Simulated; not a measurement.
Space group Pm-3m (No. 221). a = 4.107 Å, b = 4.107 Å, c = 4.107 Å, α = 90.00°, β = 90.00°, γ = 90.00°
```tsv
atom	site	symmetry	x	y	z
Sr	1b	m-3m	0.5000	0.5000	0.5000
Sn	1a	m-3m	0.0000	0.0000	0.0000
O	3d	4/mm.m	0.5000	0.0000	0.0000
```

Equation of state of this SrSnO3 structure (not necessarily the ground state), with shape and atoms relaxed at each volume where symmetry leaves them free. Theory: DFT PBE, scalar-relativistic, plane waves, PAW.

Settings: cutoff 420 eV, Γ-centred mesh 8×8×8 on the computed 5-atom cell, Gaussian smearing of 0.02 eV; no spin polarisation.

| V (Å³/atom) | E − E(largest V) (meV/atom) | P (GPa) | gap on mesh (eV) |
| --- | --- | --- | --- |
| 12.190 | 62.87 | 24.73 | 2.76 |
| 12.605 | 9.18 | 16.87 | 2.27 |
| 13.021 | -25.77 | 10.26 | 1.83 |
| 13.436 | -44.89 | 4.69 | 1.41 |
| 13.852 | -50.85 | 0.01 | 1.02 |
| 14.267 | -45.60 | -3.91 | 0.66 |
| 14.683 | -31.11 | -7.19 | 0.33 |
| 15.237 | 0.00 | -10.64 | 0.00 |

Q: Fit a third-order Birch–Murnaghan equation to E(V).

A: V0 = 13.85 Å³/atom, B0 = 142 GPa, B0' = 4.9.

Symmetry holds off the tilts and polar distortions that many cubic perovskites undergo.

Cost: 8 runs of about 1 core-minutes in all, on Intel Xeon Platinum 8259CL (Skylake/Cascade Lake) (shared hosts).